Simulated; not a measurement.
Orbital-resolved density of states of NaAlO₂

```xyz
4
Lattice="1.4499 0.8371 5.3628 -1.4499 0.8371 5.3628 0.0000 -1.6742 5.3628" Properties=species:S:1:pos:R:3 pbc="T T T"
Na    0.0000    0.0000    0.0000
Al    0.0000    0.0000    8.0442
O     0.0000    0.0000   12.3961
O     0.0000    0.0000    3.6924
```

Atoms are numbered in the order listed.

The cell is the one relaxed in the Materials Project (mp-7748), not relaxed further here; entries there can be hypothetical.

These are results of an electronic-structure code, DFT, PBEsol, all-electron LAPW, scalar-relativistic, not measurements.

Settings: a Γ-centred 12×12×12 k mesh, Fermi–Dirac smearing of 0.01 eV, basis error target 1 meV/atom, no spin polarisation.

States per eV for one atom of each kind, in 0.4 eV bins named by their centres, from the valence-band top, projected on a minimal set of Löwdin-orthogonalised atomic shells; orbitals are real harmonics on the Cartesian axes, equal curves share a column, and empty bins are left out, as is all above 9.1 eV, near the top of the computed bands.

Al2 3p:

```
# E all pz px=py
-5.2 0.01 0.00 0.00
-4.8 0.03 0.01 0.01
-4.4 0.11 0.06 0.03
-4.0 0.54 0.23 0.15
-3.6 0.17 0.07 0.05
-3.2 0.12 0.03 0.04
-2.8 0.12 0.02 0.05
-2.4 0.15 0.06 0.05
-2.0 0.20 0.09 0.05
-1.6 0.21 0.10 0.05
-1.2 0.08 0.02 0.03
-0.8 0.04 0.02 0.01
-0.4 0.04 0.01 0.01
0.0 0.01 0.00 0.01
6.0 0.01 0.00 0.00
6.4 0.02 0.01 0.01
6.8 0.04 0.02 0.01
7.2 0.07 0.04 0.02
7.6 0.11 0.06 0.03
8.0 0.19 0.11 0.04
8.4 0.29 0.18 0.05
8.8 0.27 0.18 0.05
```

O3 2p:

```
# E all pz px=py
-5.2 0.23 0.02 0.10
-4.8 0.58 0.05 0.26
-4.4 0.47 0.11 0.18
-4.0 1.42 0.58 0.42
-3.6 0.57 0.27 0.15
-3.2 0.35 0.09 0.13
-2.8 0.45 0.13 0.16
-2.4 0.67 0.19 0.24
-2.0 0.92 0.22 0.35
-1.6 1.33 0.42 0.46
-1.2 1.04 0.18 0.43
-0.8 1.98 0.75 0.62
-0.4 2.40 1.21 0.60
0.0 0.47 0.21 0.13
5.6 0.01 0.00 0.00
6.0 0.01 0.00 0.00
6.4 0.02 0.01 0.01
6.8 0.03 0.01 0.01
7.2 0.04 0.02 0.01
7.6 0.04 0.02 0.01
8.0 0.04 0.01 0.01
8.4 0.04 0.01 0.01
8.8 0.05 0.01 0.02
```

Na1 3s:

```
# E all
-5.2 0.01
-4.8 0.01
-4.4 0.01
-4.0 0.07
-3.6 0.02
-3.2 0.01
-2.8 0.02
-2.4 0.05
-2.0 0.05
-1.6 0.05
-1.2 0.03
-0.8 0.03
-0.4 0.05
4.8 0.01
5.2 0.03
5.6 0.04
6.0 0.07
6.4 0.09
6.8 0.14
7.2 0.21
7.6 0.26
8.0 0.26
8.4 0.24
8.8 0.20
```

Al2 3s:

```
# E all
-5.2 0.13
-4.8 0.33
-4.4 0.16
-4.0 0.17
-3.6 0.05
-3.2 0.02
-2.8 0.03
-2.4 0.03
-2.0 0.03
-1.6 0.02
-1.2 0.01
-0.4 0.01
5.6 0.01
6.0 0.01
6.4 0.01
6.8 0.02
7.2 0.02
7.6 0.03
8.0 0.05
8.4 0.06
8.8 0.10
```

The run behind this (4 atoms in its input) took 75 s of wall time on one thread (processor not recorded). The program was a development build.
